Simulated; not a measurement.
# FeSi2 (Linzhiite) (P4/mmm): elastic constants with PBE

Aim: the elastic constants of FeSi2 (Linzhiite) with PBE.

Program: an electronic-structure code. These are calculated values, not measurements. Logs are shortened: lines on timing, memory, paths and dates and some standing lists are left out, and cuts for length are marked.

## Step 1: Starting point

The structure is tetragonal, space group P4/mmm (No. 123). Conventional cell: a = 2.684 Å, b = 2.684 Å, c = 5.128 Å, α = 90.00°, β = 90.00°, γ = 90.00°. Fe (site symmetry 4/mmm) has 8 Si at 2.35 Å and 4 Fe at 2.68 Å as nearest neighbours. Around Si (site symmetry 4mm) lie 4 Fe at 2.35 Å and 5 Si at 2.36 to 2.68 Å.

## Step 2: Elastic constants, PBE, collinear spin, ferromagnetic start

Input file input.yaml:

```yaml
crystal:
  lattice:
    - [2.684, 0.0, 0.0]
    - [0.0, 2.684, 0.0]
    - [0.0, 0.0, 5.128]
  atoms:
    - { symbol: Fe, position: [0.0, 0.0, 0.0], spin: 3.0 }
    - { symbol: Si, position: [0.5, 0.5, 0.73] }
    - { symbol: Si, position: [0.5, 0.5, 0.27] }
hamiltonian:
  xc: pbe
  pseudopotentials: { kind: paw }
magnetization:
  spin_polarized: true
kpoints:
  mp_grid: { grid: [7, 7, 4] }
scf:
  occupations: { method: fermi_dirac, width: 0.05 }
output:
  forces: true
  stress: true
elastic:
  mode: relaxed_ion
  stencil: two_point
```

Potentials or basis: built-in PAW.

Command:

```
$ dft run input.yaml --threads 2 --pin off --max-ram 5632MiB --backend cpu --events-out ev --progress --plain --runs-dir out
```

What it wrote:

```text
Warning: RAYON_NUM_THREADS=2 ignored (pool sized by the plan → 2); use --threads N
Engine: dft, aarch64-unknown-linux-gnu
Pseudopotentials: kind: paw
Pseudopotential: Fe, paw, valence charge 16, recommended cutoff 420 eV (normal), Fe.paw
Pseudopotential: Si, paw, valence charge 4, recommended cutoff 420 eV (normal), Si.paw
Functional definition: PBE
  parameter kappa = 0.804
  parameter beta = 0.06672455060314922
  exchange = pbe_x(kappa = kappa, mu = beta*pi^2/3)
  correlation = pbe_c(beta = beta)
Crystal: 3 atoms, lattice volume = 36.941 Å³
Basis set: ecut = 420 eV, 741 PW (Γ), exchange–correlation on 36×36×72 points (8 copies of the dense FFT grid, shifted against one another)
Bands: 18, of which v1, the nominal top of the filled ones, is band 12 counted from 1 (11 counted from 0)
Symmetry: 16 space group operations
Space group: P4/mmm (ITA 123), of the structure as read, at distance tolerance 3.3e-5 Å
Magnetic group: BNS 123.339 (UNI 999), of the structure as read, at distance tolerance 3.3e-5 Å
k-points: 30 of 196
Non-local potential: Fe, projectors of the file, l = 0: 3, l = 1: 2, l = 2: 3, l = 3: 1
Non-local potential: Si, projectors of the file, l = 0: 2, l = 1: 2, l = 2: 2
PAW form: soft (Blöchl's): semilocal exchange-correlation on the pseudo side does not see the compensation charge
PAW one-centre angular grid: Fe, 590 points (default); XC on 64 Gauss nodes
PAW one-centre angular grid: Si, 110 points (default); XC on 64 Gauss nodes
Initial density: superposition of atomic densities (chi_scale 0.1, normalization cell)
Starting moments: Σ|m| = 3 μB on 1 of 3 sites
Initial wavefunctions: pseudopotential atomic-orbital guess
Functional: x = pbe(κ = 0.804, μ = 0.2195149727645171), c = pbe(β = 0.06672455060314922)
SCF 1 converged in 12 iterations: F = -5753.235002 eV  dr2 = 5.64e-11
Bands: 17, of which v1, the nominal top of the filled ones, is band 12 counted from 1 (11 counted from 0)
Initial density: read from a saved state, or passed on in memory by an earlier SCF of this step, an earlier step, the calling program or the single point that the run made first
Stability of the state it starts from, as read at its close in the collinear treatment: not read negative (Ritz values of 1 − χ₀K, real part plus size of imaginary part, from 0.64 to 0.82, by its mixing steps under the symmetry group of the SCF that read it); its run was given moments
Starting moments: Σ|m| = 0.19 μB on 1 of 3 sites; this step starts from the density that it was given
iter 1 solved again at ethr=6.78e-7 eV; its pass at ethr=3.10e-3 eV (dr2=1.63e-4 eV) is discarded
SCF iter   1: F=—  HF=-5753.235005 eV  |F-HF|=—  |Δ(HF+E_count)|=         —  Δρ=4.49e-7 (↑4.49e-7 ↓3.67e-7)  dr2=2.30e-10  dr2_m=6.06e-12  M=0.172 μB ∫|m|=0.228 μB  β_m=0.30  ethr=6.78e-7  ⟨swp⟩=2.8  Hψ=7844  notcnv=0
eigensolver tolerance schedule: the retry pair's looser diagonalisation over-reported the residual by 708271.56 of it (diagonalisation noise at an unbounded share of the residual, at the tolerance the schedule requests for it); recorded, not acted on — ethr = c·dr2/N_el stays at c = 1.0e-1
preconditioner: auto → none  [metal: Δε(μ)=0.070 eV  Ē_g=8.270 eV  σ=0.050 eV  W_gap=0.34  n_scr=8 (ndim 8)  ℏωp=24.4 eV  f_vac=0.000  D(μ)=0.94/eV (n_scr^D=2)]
SCF iter   2: F=—  HF=-5753.235002 eV  |F-HF|=—  |Δ(HF+E_count)|=   2.95e-6  Δρ=7.38e-7 (↑7.38e-7 ↓7.23e-7)  dr2=8.45e-10  dr2_m=4.60e-12  M=0.172 μB ∫|m|=0.228 μB  β_m=0.30  ethr=9.58e-13 (applied; sched 1.00e-12)  ⟨swp⟩=3.9  Hψ=2704  notcnv=0
SCF iter   3: F=—  HF=-5753.235002 eV  |F-HF|=—  |Δ(HF+E_count)|=  8.19e-11  Δρ=1.49e-7 (↑1.49e-7 ↓9.49e-8)  dr2=8.27e-12  dr2_m=3.08e-12  M=0.172 μB ∫|m|=0.228 μB  β_m=0.28  ethr=1.00e-12  ⟨swp⟩=2.2  Hψ=1321  notcnv=0
SCF iter   4: F=—  HF=-5753.235002 eV  |F-HF|=—  |Δ(HF+E_count)|=  3.64e-12  Δρ=1.06e-7 (↑1.06e-7 ↓8.87e-8)  dr2=3.78e-12  dr2_m=2.17e-12  M=0.172 μB ∫|m|=0.228 μB  β_m=0.64  ethr=3.45e-14 (applied; sched 1.00e-12)  ⟨swp⟩=1.4  Hψ=1109  notcnv=0
SCF iter   5: F=—  HF=-5753.235002 eV  |F-HF|=—  |Δ(HF+E_count)|=  3.64e-12  Δρ=2.61e-8 (↑2.50e-8 ↓2.61e-8)  dr2=6.59e-13  dr2_m=1.63e-13  M=0.172 μB ∫|m|=0.228 μB  β_m=0.61  ethr=1.57e-14 (applied; sched 1.00e-12)  ⟨swp⟩=2.1  Hψ=1548  notcnv=0
SCF iter   6: F=—  HF=-5753.235002 eV  |F-HF|=—  |Δ(HF+E_count)|=  1.82e-12  Δρ=1.99e-8 (↑1.99e-8 ↓1.99e-8)  dr2=2.74e-13  dr2_m=9.08e-14  M=0.172 μB ∫|m|=0.228 μB  β_m=0.69  ethr=2.74e-15 (applied; sched 1.00e-12)  ⟨swp⟩=2.1  Hψ=1458  notcnv=0
SCF iter   7: F=-5753.235002 eV  HF=-5753.235002 eV  |F-HF|=2.73e-12  |Δ(HF+E_count)|=    0.00e0  Δρ=1.94e-8 (↑1.06e-8 ↓1.94e-8)  dr2=9.57e-14  dr2_m=5.67e-14  M=0.172 μB ∫|m|=0.228 μB  ethr=1.00e-12  ⟨swp⟩=2.5  Hψ=3411  notcnv=0
SCF 2 converged in 7 iterations: F = -5753.235002 eV  dr2 = 9.57e-14
relax step   1: F+E_penalty+E_count = -5753.23500215 eV  Δ(F+E_penalty+E_count) = +0.000e0 eV  max|allowed force component| = 4.497e-1 eV/Å  Δτ_max = 0.0000 Å  (7 SCF iters, accepted)
Initial density: handed on by an earlier stage of this run
Initial wavefunctions: pseudopotential atomic-orbital guess (no wavefunctions were taken with the density)
iter 1 solved again at ethr=1.86e-3 eV; its pass at ethr=3.10e-3 eV (dr2=4.47e-1 eV) is discarded
SCF iter   1: F=—  HF=-5753.301964 eV  |F-HF|=—  |Δ(HF+E_count)|=         —  Δρ=1.33e-2 (↑1.33e-2 ↓1.06e-2)  dr2=4.63e-1  dr2_m=1.07e-3  M=0.158 μB ∫|m|=0.211 μB  β_m=0.30  ethr=1.86e-3  ⟨swp⟩=1.0  Hψ=6695  notcnv=0
preconditioner: auto → none  [metal: Δε(μ)=0.020 eV  Ē_g=8.181 eV  σ=0.050 eV  W_gap=0.10  n_scr=8 (ndim 8)  ℏωp=24.4 eV  f_vac=0.000  D(μ)=1.45/eV (n_scr^D=16)]
[... 390 lines left out ...]
Free energy (F): -5753.241584 eV
Harris-Foulkes:  -5753.241584 eV  (|F-HF|=3.64e-12)
Internal energy: -5753.232820 eV  (E = F + TS)
E sigma→0 (E₀):  -5753.237202 eV
Entropy (-TS):   -0.008764 eV (-2.921 meV/atom)
Fermi energy:    14.403658 eV
--- Per-component energies (eV) ---
  E_band       = -222.712441
  E_kinetic    = 447.622945
  E_local      = -3509.336064  (includes V_loc(G=0)·N_el)
  E_nonlocal   = 262.764723
  E_hartree    = 1565.207418
  E_xc         = -234.037504
  E_vxc        = -253.216203  (∫ρ·V_xc dr)
  E_paw        = -2389.866875  (= ΣΔE_a)
  E_vpaw       = -300.963471  (= ΣTr[D̂ρ^β])
  E_aug_tail   = 0.000793  (compensation charges beyond the density's cutoff)
  E_ewald      = -1895.588256
  E_smearing   = -0.008764  (= −TS)
  E_closure    = 0.000000  (closes the sum)
  Σ components = -5753.241584   (vs F -5753.241584, Δ=0.00e0)
--- Forces (eV/Å), atoms counted from 1 ---
  atom   1  Fe    -0.00000000     0.00000000     0.00000000
  atom   2  Si     0.00000000     0.00000000     0.00000877
  atom   3  Si    -0.00000000     0.00000000    -0.00000877
  max |Σ_I F_I| component: 7.89e-31 eV/Å
--- Stress (GPa, compression-positive) ---
        4.089779       0.000000       0.000000
        0.000000       4.089779       0.000000
        0.000000       0.000000       1.755943
  P = ⅓ Tr σ = 3.3118 GPa (33.118 kbar)
--- Band table (eV; the first three rows and the last of 60) ---
  k-point 0 ↑: bands = ["-72.7905", "-38.9127", "-38.9127", "-38.7654", "0.3851", "5.1506", "6.3670", "10.7312", "12.6305", "12.8436", "12.8436", "13.7218", "18.9199", "18.9199", "20.8209", "21.4335", "22.2945"]
  k-point 1 ↑: bands = ["-72.7905", "-38.9127", "-38.9127", "-38.7654", "0.7344", "3.4369", "8.4167", "10.7403", "12.4578", "12.8208", "12.8208", "13.7221", "18.3730", "19.3163", "19.3163", "20.9649", "22.3692"]
  k-point 2 ↑: bands = ["-72.7905", "-38.9127", "-38.9127", "-38.7654", "1.6677", "1.8813", "10.2000", "10.7494", "11.9128", "12.7984", "12.7984", "13.7223", "16.8126", "20.1103", "20.1103", "20.6668", "21.0023"]
  k-point 29 ↓: bands = ["-72.5590", "-38.7973", "-38.7968", "-38.5891", "6.8056", "7.7808", "9.2418", "10.5037", "10.7455", "11.1058", "12.9426", "13.8654", "14.8545", "14.8741", "17.0205", "17.4974", "18.6185"]
--- Elastic constants: 4 strain directions × 2 members + reference (group order 16) ---
  dense FFT box of the reference and of every strained cell: 18×18×36
  strains applied: 11, 33, 23, 12; error gains: componentwise 1.00 (the most a stress slope's error grows in a printed constant), spectral 1.41 (1 for all six strains in a standard setting)
  reference relaxed by the batch: 5 steps; max|allowed force component| 4.50e-1 eV/Å at the deck's positions, 8.74e-6 at the last accepted step, 8.77e-6 by the solve of record
  largest displacement 1.5e-2 Å; the constants are those of the deck's cell at these positions:
  atoms:
    - { symbol: Fe, position: [-7.941740273811777e-37, 4.6716119257716366e-38, 0.0] }
    - { symbol: Si, position: [0.5, 0.5, 0.7271650715144593] }
    - { symbol: Si, position: [0.5, 0.5, 0.27283492848554064] }
  C = ∂σ_k/∂η_j (tension-positive GPa; Voigt order 11 22 33 23 13 12):
       357.344     96.202    102.742      0.000      0.000     -0.000
        96.202    357.344    102.742      0.000      0.000     -0.000
       100.429    100.429    480.515      0.000      0.000     -0.000
         0.000      0.000      0.000    117.237      0.000      0.000
         0.000      0.000      0.000      0.000    117.237      0.000
        -0.000      0.000     -0.000      0.000      0.000    127.264
  reference stress σ⁰ (GPa):     -4.090     -4.090     -1.756     -0.000     -0.000     -0.000
  C* (energy form; C + prestress term) asymmetry max|C*_kj − C*_jk| = 2.118e-2 GPa — a small one proves nothing (zero by symmetry where the batch's group is 432, −43m or m−3m); a large one is finite-difference/SCF noise where every solve meets its electron count
  moduli (Voigt/Reuss/Hill, GPa): K = 199.33/195.68/197.51   G = 132.07/129.41/130.74   E = 321.32   ν = 0.229
  mechanically stable: yes (min eigenvalue of sym C = 117.24 GPa)
  the stresses are not corrected for the forces that the relaxations left standing (`elastic.f_tol`)
  strain η (Voigt 11):  stress-route row diagonal C_11 = 357.34 GPa, energy-path curvature d²(F+E_count+ΔE)/dδ²/Ω₀ = 356.59 GPa
         δ    σ_11 (GPa)             F (eV)   n_scf  n_hpsi   n_pw
    -2.000e-3      -4.8109       -5753.2395314       2   15666    741   relax 2 steps, max|allowed force component| 2.60e-5 eV/Å
     2.000e-3      -3.3816       -5753.2433109       2   15650    741   relax 3 steps, max|allowed force component| 3.13e-8 eV/Å
  strain η (Voigt 33):  stress-route row diagonal C_33 = 480.51 GPa, energy-path curvature d²(F+E_count+ΔE)/dδ²/Ω₀ = 479.24 GPa
         δ    σ_33 (GPa)             F (eV)   n_scf  n_hpsi   n_pw
    -2.000e-3      -2.7252       -5753.2405562       2    9768    741   relax 3 steps, max|allowed force component| 5.87e-8 eV/Å
     2.000e-3      -0.8031       -5753.2421771       2    9590    741   relax 3 steps, max|allowed force component| 1.43e-8 eV/Å
  strain η (Voigt 23):  stress-route row diagonal C_44 = 117.24 GPa, energy-path curvature d²(F+E_count+ΔE)/dδ²/Ω₀ = 118.11 GPa
         δ    σ_23 (GPa)             F (eV)   n_scf  n_hpsi   n_pw
    -2.000e-3      -0.2345       -5753.2415318       4   28614    741   relax 3 steps, max|allowed force component| 3.77e-5 eV/Å
     2.000e-3       0.2345       -5753.2415318       3   26115    741   relax 2 steps, max|allowed force component| 4.52e-5 eV/Å
  strain η (Voigt 12):  stress-route row diagonal C_66 = 127.26 GPa, energy-path curvature d²(F+E_count+ΔE)/dδ²/Ω₀ = 128.74 GPa
         δ    σ_12 (GPa)             F (eV)   n_scf  n_hpsi   n_pw
    -2.000e-3      -0.2545       -5753.2415273       2   15331    741   relax 2 steps, max|allowed force component| 2.49e-7 eV/Å
     2.000e-3       0.2545       -5753.2415273       2   15372    741   relax 2 steps, max|allowed force component| 1.55e-5 eV/Å
```

Wall time 64 s (2 threads of Arm Neoverse V1, shared host); peak memory 0.38 GiB.

Results:

```
Free energy            : -5753.2416 eV
Pressure               : 3.3 GPa
Band gap on the k mesh : none (metal or under the smearing width)
Net moment             : 0.16 μB per cell
Absolute moment        : 0.21 μB per cell
Site moments           : Fe +0.17; Si -0.00 μB
Voigt bulk modulus     : 199 GPa
```

Stress tensor (GPa, compression positive):
```
4.09 0.00 0.00
0.00 4.09 0.00
0.00 0.00 1.76
```

Elastic tensor in Voigt notation (GPa, in the Cartesian axes of the cell as first typed):
```
357  96 103   0   0   0
 96 357 103   0   0   0
100 100 481   0   0   0
  0   0   0 117   0   0
  0   0   0   0 117   0
  0   0   0   0   0 127
```

Caveat: the cell is more than 3 GPa from zero pressure, which shifts response properties; elastic constants of metals need much finer meshes, so these are rough.
